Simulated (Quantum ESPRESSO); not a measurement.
SrFeO3, 5 atoms in the cell. It takes space group Pm-3m (No. 221, cubic). Conventional cell: a = 3.829 Å, b = 3.829 Å, c = 3.829 Å, α = 90.00°, β = 90.00°, γ = 90.00°. Sr (site symmetry m-3m) is surrounded by 12 O at 2.71 Å. Around Fe (site symmetry m-3m) lie 6 O at 1.91 Å. O (site symmetry 4/mmm) is surrounded by 2 Fe at 1.91 Å. The cell is a database's computed one.

```yaml
Program: Quantum ESPRESSO 7.5
Task: band structure
Functional: PBEsol
Potentials_or_basis: GBRV 1.5 PBEsol
Cutoff: 762 eV
Density_cutoff: 6095 eV
k_mesh: 7 × 7 × 7
Occupations: fermi-dirac, width 0.05 eV
Spin: collinear spin, ferromagnetic start
Starting_moments: "[0.0, 3.0, 0.0, 0.0, 0.0] μB"
Mixing_beta: 0.3
Most_SCF_iterations: 120
SCF_threshold: 1e-09 Ry
```

Potentials or basis: GBRV 1.5 PBEsol.

Launch:

```console
$ OMP_NUM_THREADS=1 mpirun -n 2 pw.x -nk 2 -in pw.in > pw.out
$ OMP_NUM_THREADS=1 mpirun -n 2 pw.x -nk 2 -in bands.in > bands.out
```

Hardware: 2 MPI ranks on Intel(R) Xeon(R) 6975P-C (Granite Rapids) (shared host).

Problem. Estimate the wall time of this run.

Solution. Run time: 88 s on 2 MPI ranks on Intel(R) Xeon(R) 6975P-C (Granite Rapids) (shared host), peak memory 0.42 GiB a rank. Counts: scf iterations 16, k pools 2, bands 34, k points 20, g dense 60941.
